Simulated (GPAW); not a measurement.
SnSe2:

```
Sn Se
1.0
     3.81100    0.00000    0.00000
    -1.90550    3.30042    0.00000
     0.00000    0.00000    6.13600
Sn Se
1 2
Direct
  0.00000 0.00000 0.00000
  0.66667 0.33333 0.75100
  0.33333 0.66667 0.24900
```

- Program: GPAW 26.7.0
- Task: relaxation of cell and atoms
- Functional: PBE
- Dispersion: D4
- Potentials or basis: GPAW PAW data sets (gpaw-data 1.2.1)
- Cutoff: 600 eV
- Basis: pw
- k mesh: 6 × 6 × 3
- Occupations: fermi-dirac, width 0.05 eV
- Spin: no spin polarisation

At the start: pressure 3.0 GPa; volume 25.73 Å³/atom.

Task: How do energy, volume and symmetry change on relaxing?

Result: Over 39 steps the energy falls by 17.6 meV/atom and the volume is 25.78 Å³/atom (+0.2 %); space group P-3m1 (No. 164, to 0.05 Å).

Step by step:
| step | energy change (eV) | largest force (eV/Å) | pressure (GPa) | volume (Å³) |
| --- | --- | --- | --- | --- |
| 1 | 0.0000 | 0.7427 | 2.99 | 77.18 |
| 2 | -0.0166 | 0.6092 | 2.33 | 77.55 |
| 3 | -0.0378 | 0.3752 | 1.19 | 78.22 |
| 4 | -0.0490 | 0.0940 | -0.13 | 79.03 |
| 5 | -0.0443 | 0.1704 | -1.29 | 79.72 |
| 6 | -0.0448 | 0.1614 | -1.25 | 79.68 |
| 7 | -0.0457 | 0.1443 | -1.15 | 79.59 |
| 8 | -0.0469 | 0.1190 | -1.02 | 79.47 |
| 9 | -0.0482 | 0.0871 | -0.85 | 79.31 |
| 10 | -0.0493 | 0.0497 | -0.65 | 79.13 |
| 11 | -0.0502 | 0.0085 | -0.43 | 78.93 |
| 12 | -0.0506 | 0.0340 | -0.19 | 78.70 |
| 13 | -0.0506 | 0.0763 | 0.06 | 78.46 |
| 14 | -0.0506 | 0.0757 | 0.05 | 78.46 |
| 15 | -0.0506 | 0.0745 | 0.05 | 78.46 |
| 16 | -0.0506 | 0.0727 | 0.04 | 78.46 |
| 17 | -0.0507 | 0.0702 | 0.03 | 78.46 |
| 18 | -0.0507 | 0.0673 | 0.02 | 78.47 |
| 19 | -0.0507 | 0.0639 | 0.01 | 78.47 |
| 20 | -0.0508 | 0.0601 | -0.01 | 78.47 |
| 21 | -0.0508 | 0.0555 | -0.03 | 78.47 |
| 22 | -0.0509 | 0.0499 | -0.05 | 78.47 |
| 23 | -0.0510 | 0.0434 | -0.07 | 78.47 |
| 24 | -0.0510 | 0.0361 | -0.10 | 78.47 |
| 25 | -0.0511 | 0.0282 | -0.12 | 78.46 |
| 26 | -0.0512 | 0.0202 | -0.15 | 78.45 |
| 27 | -0.0513 | 0.0127 | -0.17 | 78.42 |
| 28 | -0.0514 | 0.0064 | -0.18 | 78.38 |
| 29 | -0.0515 | 0.0023 | -0.18 | 78.32 |
| 30 | -0.0517 | 0.0011 | -0.16 | 78.24 |
| 31 | -0.0518 | 0.0033 | -0.12 | 78.14 |
| 32 | -0.0520 | 0.0087 | -0.07 | 78.02 |
| 33 | -0.0522 | 0.0158 | 0.00 | 77.88 |
| 34 | -0.0524 | 0.0211 | 0.05 | 77.74 |
| 35 | -0.0526 | 0.0208 | 0.07 | 77.62 |
| 36 | -0.0528 | 0.0125 | 0.04 | 77.52 |
| 37 | -0.0529 | 0.0024 | -0.02 | 77.45 |
| 38 | -0.0529 | 0.0106 | -0.06 | 77.35 |
| 39 | -0.0529 | 0.0094 | -0.05 | 77.35 |

Final structure:
```
Sn Se
1.0
     3.83329    0.00000    0.00000
    -1.91665    3.31973    0.00000
     0.00000    0.00000    6.07803
Sn Se
1 2
Cartesian
  0.0000 0.0000 0.0000
  1.9166 1.1066 4.4875
  0.0000 2.2132 1.5905
```

Caveat: the real-space grid changes only in steps as the cell moves.

Time and hardware: the PBE+D4 cell relaxation behind this (3 atoms in its input) needed 5.7 min (wall time) on one thread of Intel Xeon 6975P-C (Granite Rapids). The host was shared, so the time is rough.
